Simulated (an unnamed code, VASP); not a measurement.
# ZnS in two plane-wave programs

One calculation is typed for both programs; each brings its own data sets. How far apart do they land? The cell is taken from a series of runs on this material, whose earlier steps may have relaxed, scaled, displaced or heated it; both programs get it as it stands.

Method: plane waves, with VASP 6.6.1 beside it; LDA, in the unnamed code.

### Step 1. The structure

It takes space group I-4m2 (No. 119, tetragonal). Conventional cell: a = 3.789 Å, b = 3.789 Å, c = 5.138 Å, α = 90.00°, β = 90.00°, γ = 90.00°. S has 4 Zn at 2.29 Å nearest. Nearest to Zn lie 4 S at 2.29 Å. Farther neighbours and most contacts between anions are not listed.

### Step 2. The unnamed code: zone-centre phonons, LDA

The unnamed code runs on its PAW soft_1 files.

Second derivatives magnify differences that forces hide, and they need a tight electronic threshold.

The input, input.yaml:

```yaml
crystal:
  lattice:
    - [0.0, 2.6791272696, 2.5689070406]
    - [2.6791272696, 0.0, 2.5689070406]
    - [2.6791272696, 2.6791272696, 0.0]
  atoms:
    - { symbol: S, position: [0.0, 0.0, 0.0] }
    - { symbol: Zn, position: [0.75, 0.75, 0.75] }
kpoints:
  mp_grid: { grid: [12, 12, 12] }
hamiltonian:
  xc: lda
  pseudopotentials: { kind: paw, paw: { folder: soft_1 }, xc_functional: pbe }
scf:
  occupations: { method: fixed }
output:
  eigenvalues: true
phonons:
  method: dfpt
  dielectric: true
  rigid_motions: translations
```

The run is started by

```sh
dft run input.yaml --threads 4 --pin off --max-ram 10240MiB --backend cpu --events-out ev --progress --plain --runs-dir out
```

Numbers of over 12 decimals in the logs are rounded to 6 here.

What it wrote:

```text
Engine: dft, aarch64-unknown-linux-gnu
Pseudopotentials: kind: paw
Pseudopotential: S, paw, valence charge 6, recommended cutoff 420 eV (normal), soft_1/S.paw
Pseudopotential: Zn, paw, valence charge 12, recommended cutoff 420 eV (normal), soft_1/Zn.paw
Functional definition: SPW92
  exchange = slater_x
  correlation = pw_c
Crystal: 2 atoms, lattice volume = 36.878 Å³
Basis set: ecut = 420 eV, 733 PW (Γ), exchange–correlation on 54×54×54 points (8 copies of the dense FFT grid, shifted against one another)
Bands: 13, of which v1, the nominal top of the filled ones, is band 9 counted from 1 (8 counted from 0)
Symmetry: 8 space group operations
k-points: 868 of 1728 (irreducible under 1 space group operation, time reversal used)
Non-local potential: S, projectors of the file, l = 0: 2, l = 1: 2, l = 2: 1
Non-local potential: Zn, projectors of the file, l = 0: 2, l = 1: 2, l = 2: 3, l = 3: 1
PAW form: soft (Blöchl's): semilocal exchange-correlation on the pseudo side does not see the compensation charge
PAW frozen core: S, regenerated for the run's functional, and the local potential with it (the file was generated under x = pbe(κ = 0.804, μ = 0.219515), c = pbe(β = 0.066725))
PAW frozen core: Zn, regenerated for the run's functional, and the local potential with it (the file was generated under x = pbe(κ = 0.804, μ = 0.219515), c = pbe(β = 0.066725))
PAW one-centre angular grid: S, 110 points (default); XC on 64 Gauss nodes
PAW one-centre angular grid: Zn, 590 points (default); XC on 64 Gauss nodes
Initial density: superposition of atomic densities (chi_scale 0.1, normalization cell, long waves kept (reshape's long-wave potential 0.00 eV rms))
Initial wavefunctions: pseudopotential atomic-orbital guess
Functional: x = slater, c = lda
SCF iter   1: F=—  HF=-4117.540530 eV  |F-HF|=—  |Δ(HF+E_count)|=         —  Δρ=3.83e-2  dr2=3.39e-1  ethr=3.10e-3  ⟨swp⟩=5.1  Hψ=67795  notcnv=0  defer=1693
preconditioner: auto → none  [insulator: Δε(μ)=2.314 eV  Ē_g=12.818 eV  n_scr=12 (ndim 8)  ℏωp=25.9 eV  f_vac=0.000  ε∞_Penn≈5.1]
SCF iter   2: F=—  HF=-4117.452122 eV  |F-HF|=—  |Δ(HF+E_count)|=   8.84e-2  Δρ=1.47e-2  dr2=4.07e-2  ethr=1.88e-3  ⟨swp⟩=2.5  Hψ=26615  notcnv=0  defer=1708
SCF iter   3: F=—  HF=-4117.441324 eV  |F-HF|=—  |Δ(HF+E_count)|=   1.08e-2  Δρ=9.82e-3  dr2=1.74e-2  ethr=2.26e-4  ⟨swp⟩=2.0  Hψ=19982  notcnv=0  defer=1718
SCF iter   4: F=—  HF=-4117.436519 eV  |F-HF|=—  |Δ(HF+E_count)|=   4.80e-3  Δρ=2.37e-3  dr2=1.34e-3  ethr=9.66e-5  ⟨swp⟩=2.0  Hψ=26913  notcnv=0  defer=1730
SCF iter   5: F=—  HF=-4117.436341 eV  |F-HF|=—  |Δ(HF+E_count)|=   1.79e-4  Δρ=6.24e-4  dr2=8.15e-5  ethr=7.43e-6  ⟨swp⟩=2.1  Hψ=19238  notcnv=0  defer=1735
SCF iter   6: F=—  HF=-4117.436353 eV  |F-HF|=—  |Δ(HF+E_count)|=   1.23e-5  Δρ=1.35e-4  dr2=2.98e-6  ethr=4.53e-7  ⟨swp⟩=2.4  Hψ=19071  notcnv=0  defer=3
SCF iter   7: F=—  HF=-4117.436352 eV  |F-HF|=—  |Δ(HF+E_count)|=   4.95e-7  Δρ=2.19e-5  dr2=8.06e-8  ethr=1.66e-8  ⟨swp⟩=2.0  Hψ=17162  notcnv=0
SCF iter   8: F=—  HF=-4117.436352 eV  |F-HF|=—  |Δ(HF+E_count)|=   1.86e-7  Δρ=2.05e-6  dr2=7.47e-10  ethr=4.48e-10  ⟨swp⟩=2.0  Hψ=18257  notcnv=0
SCF iter   9: F=-4117.436352 eV  HF=-4117.436352 eV  |F-HF|=6.28e-11  |Δ(HF+E_count)|=  6.69e-10  Δρ=3.72e-7  dr2=2.37e-11  ethr=1.00e-12  ⟨swp⟩=8.2  Hψ=78522  notcnv=0
SCF 1 converged in 9 iterations: F = -4117.436352 eV  dr2 = 2.37e-11
  greatest PAW one-centre occupation: 0.983 electrons in one spin orbital (limit 2), on the Zn atom at site 1 (counted from 0), in its partial waves of l = 2
NSCF: frozen V_eff on 3 k-points
DFPT response loops at Γ: preconditioner auto → none (the input reference at scf.mixing.eps_inf says where Resta's filter doesn't serve); β = 0.50; Broyden in place of MSR1
── the response to a field inside a basis, on 12×12×12 k-points: an SCF that follows is theirs, and a resumed run solves both again ──
Bands: 10, of which v1, the nominal top of the filled ones, is band 9 counted from 1 (8 counted from 0)
k-points: 468 of 1728 (irreducible under 2 space group operations, time reversal used)
Initial density: handed on by an earlier stage of this run
Initial wavefunctions: pseudopotential atomic-orbital guess (no wavefunctions were taken with the density)
Eigensolver: Dense (468 Hₖ)
SCF iter   1: F=—  HF=-4117.436853 eV  |F-HF|=—  |Δ(HF+E_count)|=         —  Δρ=2.60e-4  dr2=5.61e-6  ethr=1.00e-1
preconditioner: auto → none  [insulator: Δε(μ)=2.254 eV  Ē_g=10.119 eV  n_scr=12 (ndim 8)  ℏωp=25.9 eV  f_vac=0.011  ε∞_Penn≈7.6]
SCF iter   2: F=—  HF=-4117.436853 eV  |F-HF|=—  |Δ(HF+E_count)|=   2.02e-7  Δρ=2.24e-4  dr2=7.01e-6  ethr=3.12e-8
SCF iter   3: F=—  HF=-4117.436857 eV  |F-HF|=—  |Δ(HF+E_count)|=   4.23e-6  Δρ=2.07e-4  dr2=9.19e-6  ethr=3.12e-8
SCF iter   4: F=-4117.436853 eV  HF=-4117.436853 eV  |F-HF|=1.50e-9  |Δ(HF+E_count)|=   4.32e-6  Δρ=7.50e-6  dr2=7.49e-9  ethr=3.12e-8
SCF 1 converged in 4 iterations: F = -4117.436853 eV  dr2 = 7.49e-9
DFPT response loops at Γ: mixed as the last ones told, above
SCF converged after 9 iterations
Free energy (F): -4117.436352 eV
Harris-Foulkes:  -4117.436352 eV  (|F-HF|=6.28e-11)
Internal energy: -4117.436352 eV  (E = F + TS)
E sigma→0 (E₀):  -4117.436352 eV
Fermi energy:    6.494508 eV
--- Per-component energies (eV) ---
  E_band       = 9.854082
  E_kinetic    = 256.085324
  E_local      = -2227.743078  (includes V_loc(G=0)·N_el)
  E_nonlocal   = 857.427770
  E_hartree    = 846.130634
  E_xc         = -166.943798
  E_vxc        = -135.852017  (∫ρ·V_xc dr)
  E_paw        = -2401.917049  (= ΣΔE_a)
  E_vpaw       = -432.324673  (= ΣTr[D̂ρ^β])
  E_aug_tail   = -0.000250  (compensation charges beyond the density's cutoff)
  E_ewald      = -1282.186245
  E_core_change = 1.710341  (= ΣΔE_core)
  E_smearing   = -0.000000  (= −TS)
  E_closure    = 0.000000  (closes the sum)
  Σ components = -4117.436352   (vs F -4117.436352, Δ=0.00e0)
--- Band table (eV; the first three rows and the last of 868) ---
  k-point 0: bands = [... 5 lower, 0.1946, 6.3488, 6.3488, 6.4945, 8.5467, 12.5717, 12.5717, 12.5825]
  k-point 1: bands = [... 5 lower, 0.1927, 5.7530, 6.2639, 6.3783, 9.0350, 12.4965, 12.6987, 12.7306]
  k-point 2: bands = [... 5 lower, 0.1893, 4.5732, 6.0467, 6.1867, 9.6590, 12.5862, 12.9714, 13.0837]
  k-point 867: bands = [... 5 lower, 0.4000, 0.5827, 5.2993, 5.5404, 9.5846, 12.9248, 13.3448, 15.2643]
--- Phonons (Γ-DFPT): 4 representative perturbations + reference, on 868 of 1728 k-points (Σ response iterations 12) ---
  k mesh reduced under 1 symmetry operation, with k and −k counted as one. Each operation leaves every solved perturbation unchanged. A smaller set is not considered because the run solves the response to a homogeneous field
  ASR residual: 3.192e-4 → 0.000e0 eV/Å²; symmetrization residual: 2.982e-6 eV/Å²
  ASR residual per site (eV/Å²): 3.49e-5 3.19e-4
  Γ frequencies (cm⁻¹): 0.00 0.00 0.00 289.49 295.84 295.84
  ε∞ (high-frequency dielectric tensor):
        6.245317     0.000000    -0.000000
        0.000000     6.245317     0.000000
       -0.000000     0.000000     6.069909
  ε⁰ (static dielectric tensor: ions relaxed, cell fixed):
        8.875763    -0.000000    -0.000000
       -0.000000     8.875763    -0.000000
       -0.000000    -0.000000     8.525206
  ε⁰ − ε∞ (ionic part):
        2.630446    -0.000000    -0.000000
       -0.000000     2.630446    -0.000000
       -0.000000    -0.000000     2.455296
  softest optical mode at Γ: 289.49 cm⁻¹; the repairs (sum rule, projections) moved no ω² at Γ by more than (1.22 cm⁻¹)²
  Born effective charges Z* (e; rows j = field, columns β = displacement):
    site 0:
        -1.92656    0.00000    0.00000
         0.00000   -1.92656   -0.00000
         0.00000   -0.00000   -1.82136
    site 1:
         1.92656   -0.00000   -0.00000
         0.00000    1.92656    0.00000
        -0.00000    0.00000    1.82136
  Z* charge neutrality: 1.331e-4 e pre-enforcement
  solved inside a basis spanned on kpoints, on 12×12×12 k-points, its susceptibility summed on 16×16×16: ε∞ is read to err by 1.6e-2, Z* by 1.3e-2 e (field_mesh: kpoints solves on kpoints); Z* is corrected for what the basis lacks
  optical modes at Γ without the LO–TO term, one row a degenerate level:
      ω (cm⁻¹)  modes    IR ((D/Å)²/amu)
        289.49      1             3.5578
        295.84      2             7.9614
  optical modes at Γ + LO–TO along q̂ = [1.0000, 0.0000, 0.0000]:
      ω (cm⁻¹)  modes    IR ((D/Å)²/amu)
        289.49      1             3.5578
        295.84      1             3.9807
        352.69      1             3.9807
  optical modes at Γ + LO–TO along q̂ = [0.0000, 1.0000, 0.0000]:
      ω (cm⁻¹)  modes    IR ((D/Å)²/amu)
        289.49      1             3.5578
        295.84      1             3.9807
        352.69      1             3.9807
  optical modes at Γ + LO–TO along q̂ = [0.0000, 0.0000, 1.0000]:
      ω (cm⁻¹)  modes    IR ((D/Å)²/amu)
        295.84      2             7.9614
        343.08      1             3.5578
```

Run time: 1.9 min. Hardware: 4 threads of Arm Neoverse V1, shared host; peak memory 1.7 GiB.

(Continued in part 2 of 2.)

[Lines on the potential files, build, host, timing and source positions are cut from VASP's logs without a mark.]

[Logs are printed without paths, hosts, clocks, repeated set-up lines and the standing remarks that a program may print on its own settings, such as how far it seeks lower states.]

[Hosts, paths, dates, database ids (printed as entryN), source tags and the programs' standing remarks are cut or masked in the printed files.]

[VASP runs that did not converge can be left out without a line of their own.]
